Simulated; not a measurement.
Wanted: the native input for a run.

```yaml
Task: band structure
Functional: LDA
Potentials_or_basis: built-in PAW
Cutoff: "420 eV (not typed: the program's choice for these potentials)"
k_mesh: 11 × 11 × 11
Occupations: fermi-dirac, width 0.05 eV
Spin: collinear spin, ferromagnetic start
Starting_moments: "[0.0, 3.0, 0.0, 0.0] μB"
Hubbard_terms: Cr d U = 5 eV, W d U = 5 eV
Path: "[[\"G\", \"L\", \"B1\"], [\"B\", \"Z\", \"G\", \"X\"], [\"Q\", \"F\", \"P1\", \"Z\"], [\"L\", \"P\"]]"
Points_for_each_segment_of_the_path: 14
Hubbard_projectors: ortho-atomic (the default)
Double_counting: fll (the default)
```

CrWN2:

```
CELL_PARAMETERS angstrom
1.42846 0.82472 5.32955
-1.42846 0.82472 5.32955
0.00000 -1.64944 5.32955
ATOMIC_POSITIONS crystal
W 0.00161 0.00161 0.00161
Cr 0.16791 0.16791 0.16791
N 0.75263 0.75263 0.75263
N 0.58305 0.58305 0.58305
```

The cell comes from a database or a generator and needn't be the stable form of this composition.

These files were run (other wordings do the same):

input.yaml

```yaml
crystal:
  lattice:
    - [1.4284568561, 0.8247199504, 5.3295469576]
    - [-1.4284568561, 0.8247199504, 5.3295469576]
    - [0.0, -1.6494399008, 5.3295469576]
  atoms:
    - { symbol: W, position: [0.001612, 0.001612, 0.001612] }
    - { symbol: Cr, position: [0.167906, 0.167906, 0.167906], spin: 3.0 }
    - { symbol: "N", position: [0.752632, 0.752632, 0.752632] }
    - { symbol: "N", position: [0.583049, 0.583049, 0.583049] }
hamiltonian:
  xc: lda
  pseudopotentials: { kind: paw }
  hubbard:
    sites: [{ species: Cr, l: d, u_eff: 5.0 }, { species: W, l: d, u_eff: 5.0 }]
magnetization:
  spin_polarized: true
kpoints:
  mp_grid: { grid: [11, 11, 11] }
  band_path:
    path:
      - [[0.0, 0.0, 0.0], [0.5, 0.0, 0.0], [0.5, 0.182630646, -0.182630646]]
      - [[0.817369354, 0.5, 0.182630646], [0.5, 0.5, 0.5], [0.0, 0.0, 0.0], [0.341315323, 0.0, -0.341315323]]
      - [[0.658684677, 0.341315323, 0.0], [0.5, 0.5, 0.0], [0.658684677, 0.658684677, 0.182630646], [0.5, 0.5, 0.5]]
      - [[0.5, 0.0, 0.0], [0.817369354, 0.341315323, 0.341315323]]
    npoints: 14
scf:
  occupations: { method: fermi_dirac, width: 0.05 }
  n_extra_bands: 10
output:
  forces: true
  stress: true
  eigenvalues: true
  fatbands: false
  write_density: true
  write_potential: true
  elf: true
  volumetric_format: npy
```

Potentials or basis: built-in PAW.

The run is started by

```bash
$ dft run input.yaml --threads 2 --pin off --max-ram 5632MiB --backend cpu --events-out ev --progress --plain --runs-dir out
```

It gave:

```json
{"Pressure": "8.0 GPa", "Largest force": "1.717 eV/Å", "Band gap on the k mesh": "none (metal or under the smearing width)", "Net moment": "3.91 μB per cell", "Absolute moment": "4.18 μB per cell", "Site moments": "W +0.19; Cr +3.05; N -0.07, -0.04 μB"}
```

Caveat: the magnetic or orbital state may not be the lowest; the pressure holds a Pulay correction of +0.7 GPa for the finite cutoff; spin-orbit coupling is left out, which moves the levels of the heavy elements; a cell with one magnetic atom can't hold antiferromagnetic order, which such compounds often take; the PAW data sets come from PBE, with cores solved anew for the run's functional, which leaves a small shift of forces and pressure; forces of over 1 eV/Å show positions far from the minimum, so gaps and moduli don't describe the material at rest.

Run time: 5.3 min on 2 threads of Intel(R) Xeon(R) Platinum 8488C (Sapphire Rapids), with other jobs on the host, peak memory 2.6 GiB.
